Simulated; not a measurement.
# Cr (Im-3m): further runs, part 2 of 2

**3. Spin spiral, PBE+D3(BJ), non-collinear spin, ferromagnetic start (cell strained at random at fixed volume)**

Input file input.yaml:

```yaml
crystal:
  lattice:
    - [-1.504694, 1.4674, 1.460645]
    - [1.507495, -1.51264, 1.508686]
    - [1.477776, 1.485722, -1.505885]
  atoms:
    - { symbol: Cr, position_ang: [0.0, 0.0, 0.0], spin: 3.0, spin_axis: [1.0, 0.0, 0.0] }
kpoints:
  mp_grid: { grid: [9, 9, 9] }
scf:
  occupations: { method: methfessel_paxton, width: 0.05 }
hamiltonian:
  xc: pbe
  dispersion: d3bj
  pseudopotentials:
    kind: all_electron
    lapw: { basis_error: 0.002 }
    dirac_shells: { Cr: ["2p"] }
magnetization:
  noncollinear: true
  spin_spiral: { q: [0.125, 0, 0.125] }
output:
  forces: true
  stress: true
  eigenvalues: true
```

Potentials or basis: all-electron LAPW, inner shells corrected to Dirac's equation.

Launch:

```sh
dft run input.yaml --threads 2 --pin off --max-ram 6144MiB --backend cpu --events-out ev --progress --plain --runs-dir out
```

Log:

```text
Warning: RAYON_NUM_THREADS=2 ignored (pool sized by the plan → 2); use --threads N
LAPW: plane waves up to 8.385 Å⁻¹, error target 2.0e-3 eV per atom; small_component_spin mean_spin; Cr in spheres of 1.266 Å, 14 of its electrons in bands, Dirac shells [2p] (how accurate: hamiltonian.pseudopotentials.lapw.basis_error, Limitations)
Engine: dft, aarch64-unknown-linux-gnu
Pseudopotentials: kind: all_electron
Pseudopotential: Cr, LAPW, valence charge 14, lapw/all_electron/scalar/gaussian/Cr, Koelling and Harmon's equation with Dirac's for 2p, gaussian nucleus
Functional definition: PBE
  parameter kappa = 0.804
  parameter beta = 0.06672455060314922
  exchange = pbe_x(kappa = kappa, mu = beta*pi^2/3)
  correlation = pbe_c(beta = beta)
Crystal: 1 atoms, lattice volume = 13.084 Å³
Basis set: ecut = 267.8979939941457 eV, 141 PW (Γ), exchange–correlation at level 2
Bands: 22, of which v1, the nominal top of the filled ones, is band 14 counted from 1 (13 counted from 0)
Symmetry: 1 space group operations
k-points: 365 of 729
Spin spiral: q = (0.125, 0, 0.125) of the reciprocal vectors; moments are told in the frame that turns with it, a site's in that at the site
Non-local potential: Cr, projectors of the file, none
Initial density: superposition of atomic densities (chi_scale 0.1, normalization cell)
Starting moments: Σ|m| = 3 μB on 1 of 1 site
Initial wavefunctions: plane waves of lowest kinetic energy (no species holds an atomic orbital)
Functional: x = pbe(κ = 0.804, μ = 0.2195149727645171), c = pbe(β = 0.06672455060314922)
iter 1 solved again at ethr=3.63e-3 eV; its pass at ethr=1.00e-1 eV (dr2=5.08e-1 eV) is discarded
SCF iter   1: F=—  HF=-28597.175253 eV  |F-HF|=—  |Δ(HF+E_count)|=         —  Δρ=1.47e-1  dr2=5.09e-1  dr2_m=6.54e-1  ethr=3.63e-3  |M|=1.19e0 ∫|m|=1.26e0 μB  β_m=0.30  ⟨swp⟩=2.0  Hψ=52337  notcnv=0
preconditioner: auto → none  [metal: Δε(μ)=0.001 eV  Ē_g=7.323 eV  σ=0.050 eV  W_gap=0.01  n_scr=0 (ndim 8)  ℏωp=25.1 eV  f_vac=0.000  D(μ)=1.36/eV (n_scr^D=18)]
[... 25 lines left out ...]
SCF 1 converged in 21 iterations: F = -28596.458271 eV  dr2 = 1.03e-12
SCF converged after 21 iterations
Stability not checked: this state was not tested for a lower state beside it, because cold or Methfessel-Paxton smearing, or corrected tetrahedra, fill the levels in a way that the test cannot read (fill_not_monotonic; see scf.lower_state_search)
Magnetization: |M| = 0.0000 μB,  M = (-0.0000, +0.0000, +0.0000) μB
Absolute magnetization: 0.0000 μB (∫|m|)
  site 0: m = (+0.0000, +0.0000, +0.0000) μB, |m| = 0.0000 μB  (R = 1.27 Å)
Free energy (F): -28596.458271 eV
Harris-Foulkes:  -28596.458271 eV  (|F-HF|=7.28e-12)
Internal energy: -28596.458076 eV  (E = F + TS)
E sigma→0 (E₀):  -28596.458223 eV
Entropy (-TS):   -0.000195 eV (-0.195 meV/atom)
Fermi energy:    17.238559 eV
Step filling:    the computed levels leave a gap of 0.0026 eV = 0.1 smearing widths at the electron count; against every level under it full and every level over it empty, smearing changes F+E_penalty+E_count by -0.059 meV and its σ→0 estimate by -0.011 meV
--- Per-component energies (eV) ---
  E_band       = -173.790890
  E_kinetic    = 28924.610001
  E_xc         = -1326.475429
  E_electrostatic = -56194.157812  (all electrons and nuclei)
  E_disp       = -0.434837  (pairwise vdW)
  E_smearing   = -0.000195  (= −TS)
  E_closure    = 0.000000  (closes the sum)
  E_atoms      = -28586.612399  (free atoms, spherical and without spin; not in F)
  Σ components = -28596.458271   (vs F -28596.458271, Δ=0.00e0)
  Basis errors (estimates in eV, not in F): energy 4.4e-4 per atom: plane waves 3.9e-4 (2.2e-4 summed), levels above the bands 0.0e0, relativity 8.4e-8, radial functions 4.6e-5, core shells 4.7e-8; eigenvalues (radial functions only) 2.4e-6; not estimated: angular momenta, meshes, grids; target (lapw.basis_error) 2.0e-3; muffin-tin radii Cr 1.266 Å
--- Forces (eV/Å), atoms counted from 1 ---
  atom   1  Cr    -0.00000000    -0.00000000     0.00000000
  max |Σ_I F_I| component: 7.04e-15 eV/Å
--- Stress (GPa, compression-positive) ---
      -31.640601       1.132862      -0.169042
        1.132862     -28.441233       2.033978
       -0.169042       2.033978     -30.437715
  P = ⅓ Tr σ = -30.1732 GPa (-301.732 kbar)
--- Band table (eV; the first three rows and the last of 365) ---
  k-point 0: bands = ["-54.6285", "-54.6285", "-25.6377", "-25.6377", "-25.6187", "-25.6187", "-25.5937", "-25.5937", "10.2890", "10.2890", "16.4073", "16.4073", "16.4936", "16.4936", "16.6396", "16.6396", "18.0645", "18.0645", "18.2194", "18.2194", "37.5235", "37.5235"]
  k-point 1: bands = ["-54.6401", "-54.5918", "-25.8213", "-25.6640", "-25.6160", "-25.6030", "-25.5997", "-25.5598", "9.9439", "11.4872", "16.0401", "16.2658", "16.2778", "16.5519", "16.6034", "17.4909", "17.8133", "18.1624", "18.2779", "18.2988", "34.3888", "36.4360"]
  k-point 2: bands = ["-54.6211", "-54.5468", "-26.0331", "-25.7366", "-25.6934", "-25.6191", "-25.6045", "-25.5889", "10.5614", "12.9287", "15.5838", "16.2200", "16.2286", "16.3838", "16.9759", "17.9211", "17.9382", "18.3119", "18.3911", "18.7044", "30.3360", "34.5409"]
  k-point 364: bands = ["-54.5561", "-54.5104", "-26.1454", "-26.0060", "-25.8249", "-25.6974", "-25.6356", "-25.6259", "13.0403", "13.7594", "15.1662", "15.5052", "15.5493", "16.7868", "18.1358", "18.1927", "18.3135", "18.4896", "19.1482", "20.7422", "27.1512", "31.5413"]
```

It took 3 min on 2 threads of Arm Neoverse V2, shared host; peak memory 0.77 GiB.

Results:

```yaml
Free_energy: -28596.4583 eV
Pressure: -30.2 GPa
Band_gap_on_the_k_mesh: none (metal or under the smearing width)
Absolute_moment: 0.00 μB per cell
```

Stress tensor (GPa, compression positive):
```
-31.64   1.13  -0.17
  1.13 -28.44   2.03
 -0.17   2.03 -30.44
```

Moments on the atoms (μB; x, y, z):
```
Cr  0.00 0.00 0.00
```

Caveat: the magnetic state may not be the lowest; the starting moments collapsed, and a magnetic state may lie lower; the k mesh is thin for a metal, which can move the energy by tens of meV per atom; pairwise dispersion overbinds metals, which lowers pressure and volume; the starting moments weren't kept.

**4. Single point, rPW86-PBE+D4, collinear spin, ferromagnetic start, 12.30 Å³/atom (volume scaled by 0.94)**

Input file input.yaml:

```yaml
crystal:
  lattice:
    - [-1.4541462833, 1.4541462833, 1.4541462833]
    - [1.4541462833, -1.4541462833, 1.4541462833]
    - [1.4541462833, 1.4541462833, -1.4541462833]
  atoms:
    - { symbol: Cr, position: [0.0, 0.0, 0.0], spin: 3.0 }
kpoints:
  mp_grid: { grid: [12, 12, 12] }
scf:
  occupations: { method: fermi_dirac, width: 0.025 }
hamiltonian:
  xc: { exchange: rpw86, correlation: pbe }
  dispersion: d4
  pseudopotentials:
    kind: all_electron
    lapw: { basis_error: 0.002 }
    nuclear_model: point
magnetization:
  spin_polarized: true
output:
  forces: true
  stress: true
  eigenvalues: true
```

Potentials or basis: all-electron LAPW, point nuclei.

Launch:

```sh
dft run input.yaml --threads 2 --pin off --max-ram 6144MiB --backend cpu --events-out ev --progress --plain --runs-dir out
```

It took 5.4 s on 2 threads of Arm Neoverse V2, shared host; peak memory 0.36 GiB.

The run converged. Its results:

```
Free energy            : -28619.4867 eV
Pressure               : -13.8 GPa
Band gap on the k mesh : none (metal or under the smearing width)
Net moment             : 0.00 μB per cell
Absolute moment        : 0.00 μB per cell
```

Caveat: the starting moments collapsed, and a magnetic state may lie lower; pairwise dispersion overbinds metals, which lowers pressure and volume; the starting moments weren't kept.

**5. Single point, rPW86-PBE+D4, collinear spin, ferromagnetic start, 12.56 Å³/atom (volume scaled by 0.96)**

input.yaml: that of step 4 with these lines changed.

```diff
@@ -2,5 +2,5 @@
   lattice:
-    - [-1.4541462833, 1.4541462833, 1.4541462833]
-    - [1.4541462833, -1.4541462833, 1.4541462833]
-    - [1.4541462833, 1.4541462833, -1.4541462833]
+    - [-1.4643870875, 1.4643870875, 1.4643870875]
+    - [1.4643870875, -1.4643870875, 1.4643870875]
+    - [1.4643870875, 1.4643870875, -1.4643870875]
   atoms:
```

Launch:

```sh
dft run input.yaml --threads 2 --pin off --max-ram 6144MiB --backend cpu --events-out ev --progress --plain --runs-dir out
```

Run time: 5.4 s. Hardware: 2 threads of Arm Neoverse V2, shared host; peak memory 0.36 GiB.

Results (log left out):

- Free energy: -28619.4609 eV
- Pressure: -17.8 GPa
- Band gap on the k mesh: none (metal or under the smearing width)
- Net moment: 0.00 μB per cell
- Absolute moment: 0.00 μB per cell

Caveat: the starting moments collapsed, and a magnetic state may lie lower; pairwise dispersion overbinds metals, which lowers pressure and volume; the starting moments weren't kept.

**6. Single point, rPW86-PBE+D4, collinear spin, ferromagnetic start, 12.82 Å³/atom (volume scaled by 0.98)**

input.yaml: that of step 5 with these lines changed.

```diff
@@ -2,5 +2,5 @@
   lattice:
-    - [-1.4643870875, 1.4643870875, 1.4643870875]
-    - [1.4643870875, -1.4643870875, 1.4643870875]
-    - [1.4643870875, 1.4643870875, -1.4643870875]
+    - [-1.4744866279, 1.4744866279, 1.4744866279]
+    - [1.4744866279, -1.4744866279, 1.4744866279]
+    - [1.4744866279, 1.4744866279, -1.4744866279]
   atoms:
```

Potentials or basis: all-electron LAPW, point nuclei.

Launch:

```sh
dft run input.yaml --threads 2 --pin off --max-ram 6144MiB --backend cpu --events-out ev --progress --plain --runs-dir out
```

It took 5.4 s on 2 threads of Arm Neoverse V2, shared host; peak memory 0.36 GiB.

It converged, with:

```
Free energy            : -28619.4289 eV
Pressure               : -21.3 GPa
Band gap on the k mesh : none (metal or under the smearing width)
Net moment             : 0.00 μB per cell
Absolute moment        : 0.00 μB per cell
```

Caveat: the starting moments collapsed, and a magnetic state may lie lower; pairwise dispersion overbinds metals, which lowers pressure and volume; the starting moments weren't kept.

**7. Single point, rPW86-PBE+D4, collinear spin, ferromagnetic start, 13.08 Å³/atom**

input.yaml: that of step 6 with these lines changed.

```diff
@@ -2,5 +2,5 @@
   lattice:
-    - [-1.4744866279, 1.4744866279, 1.4744866279]
-    - [1.4744866279, -1.4744866279, 1.4744866279]
-    - [1.4744866279, 1.4744866279, -1.4744866279]
+    - [-1.4844496776, 1.4844496776, 1.4844496776]
+    - [1.4844496776, -1.4844496776, 1.4844496776]
+    - [1.4844496776, 1.4844496776, -1.4844496776]
   atoms:
```

Launch:

```sh
dft run input.yaml --threads 2 --pin off --max-ram 6144MiB --backend cpu --events-out ev --progress --plain --runs-dir out
```

Wall time 5.4 s (2 threads of Arm Neoverse V2, shared host); peak memory 0.36 GiB.

It converged, with:

```
Free energy            : -28619.3916 eV
Pressure               : -24.4 GPa
Band gap on the k mesh : none (metal or under the smearing width)
Net moment             : 0.00 μB per cell
Absolute moment        : 0.00 μB per cell
```

Caveat: the starting moments collapsed, and a magnetic state may lie lower; pairwise dispersion overbinds metals, which lowers pressure and volume; the starting moments weren't kept.

**8. Single point, rPW86-PBE+D4, collinear spin, ferromagnetic start, 13.35 Å³/atom (volume scaled by 1.02)**

input.yaml: that of step 7 with these lines changed.

```diff
@@ -2,5 +2,5 @@
   lattice:
-    - [-1.4844496776, 1.4844496776, 1.4844496776]
-    - [1.4844496776, -1.4844496776, 1.4844496776]
-    - [1.4844496776, 1.4844496776, -1.4844496776]
+    - [-1.4942807567, 1.4942807567, 1.4942807567]
+    - [1.4942807567, -1.4942807567, 1.4942807567]
+    - [1.4942807567, 1.4942807567, -1.4942807567]
   atoms:
```

Launch:

```sh
dft run input.yaml --threads 2 --pin off --max-ram 6144MiB --backend cpu --events-out ev --progress --plain --runs-dir out
```

Wall time 5.5 s (2 threads of Arm Neoverse V2, shared host); peak memory 0.36 GiB.

Results (log left out):

| Quantity | Value |
| --- | --- |
| Free energy | -28619.3494 eV |
| Pressure | -27.2 GPa |
| Band gap on the k mesh | none (metal or under the smearing width) |
| Net moment | 0.00 μB per cell |
| Absolute moment | 0.00 μB per cell |

Caveat: the starting moments collapsed, and a magnetic state may lie lower; pairwise dispersion overbinds metals, which lowers pressure and volume; the starting moments weren't kept.

**9. Single point, rPW86-PBE+D4, collinear spin, ferromagnetic start, 13.61 Å³/atom (volume scaled by 1.04)**

input.yaml: that of step 8 with these lines changed.

```diff
@@ -2,5 +2,5 @@
   lattice:
-    - [-1.4942807567, 1.4942807567, 1.4942807567]
-    - [1.4942807567, -1.4942807567, 1.4942807567]
-    - [1.4942807567, 1.4942807567, -1.4942807567]
+    - [-1.5039841504, 1.5039841504, 1.5039841504]
+    - [1.5039841504, -1.5039841504, 1.5039841504]
+    - [1.5039841504, 1.5039841504, -1.5039841504]
   atoms:
```

Potentials or basis: all-electron LAPW, point nuclei.

Launch:

```sh
dft run input.yaml --threads 2 --pin off --max-ram 6144MiB --backend cpu --events-out ev --progress --plain --runs-dir out
```

It took 5.5 s on 2 threads of Arm Neoverse V2, shared host; peak memory 0.37 GiB.

The run converged. Its results:

```yaml
Free_energy: -28619.3030 eV
Pressure: -29.6 GPa
Band_gap_on_the_k_mesh: none (metal or under the smearing width)
Net_moment: 0.00 μB per cell
Absolute_moment: 0.00 μB per cell
```

Caveat: the starting moments collapsed, and a magnetic state may lie lower; pairwise dispersion overbinds metals, which lowers pressure and volume; the starting moments weren't kept.

**10. Single point, rPW86-PBE+D4, collinear spin, ferromagnetic start, 13.87 Å³/atom (volume scaled by 1.06)**

input.yaml: that of step 9 with these lines changed.

```diff
@@ -2,5 +2,5 @@
   lattice:
-    - [-1.5039841504, 1.5039841504, 1.5039841504]
-    - [1.5039841504, -1.5039841504, 1.5039841504]
-    - [1.5039841504, 1.5039841504, -1.5039841504]
+    - [-1.5135639255, 1.5135639255, 1.5135639255]
+    - [1.5135639255, -1.5135639255, 1.5135639255]
+    - [1.5135639255, 1.5135639255, -1.5135639255]
   atoms:
```

Launch:

```sh
dft run input.yaml --threads 2 --pin off --max-ram 6144MiB --backend cpu --events-out ev --progress --plain --runs-dir out
```

Wall time 5.8 s (2 threads of Arm Neoverse V2, shared host); peak memory 0.36 GiB.

It converged, with:

| Quantity | Value |
| --- | --- |
| Free energy | -28619.2529 eV |
| Pressure | -31.7 GPa |
| Band gap on the k mesh | none (metal or under the smearing width) |
| Net moment | 0.00 μB per cell |
| Absolute moment | 0.00 μB per cell |

Caveat: the starting moments collapsed, and a magnetic state may lie lower; pairwise dispersion overbinds metals, which lowers pressure and volume; the starting moments weren't kept.

**11. Equation of state, rPW86-PBE+D4, collinear spin, ferromagnetic start**

This step only gathers the single runs of the series.

Results:

| Item | Value |
| --- | --- |
| Equilibrium volume | 11.59 Å³/atom (rough: see the caveat) |
| Bulk modulus | 263 GPa (rough) |

Energy against volume, from the lowest point:
| volume (Å³/atom) | energy (meV/atom) |
| --- | --- |
| 12.299 | 0.00 |
| 12.561 | 25.81 |
| 12.823 | 57.77 |
| 13.084 | 95.14 |
| 13.346 | 137.31 |
| 13.608 | 183.71 |
| 13.870 | 233.83 |

Caveat: the minimum lies near or beyond the end of the volumes run; the starting moments weren't kept.

**12. The reference run**

An earlier run on the cell as given: functional PBE; potentials or basis all-electron LAPW, scalar-relativistic; cutoff 281 eV (chosen from the basis error); basis error allowed 0.001 eV/atom; k mesh 12 × 12 × 12; occupations fermi-dirac, width 0.05 eV; collinear spin, ferromagnetic start; starting moments [3.0] μB.

- Pressure: -24.8 GPa
- Band gap on the k mesh: none (metal or under the smearing width)
- Net moment: 0.00 μB per cell
- Absolute moment: 0.00 μB per cell
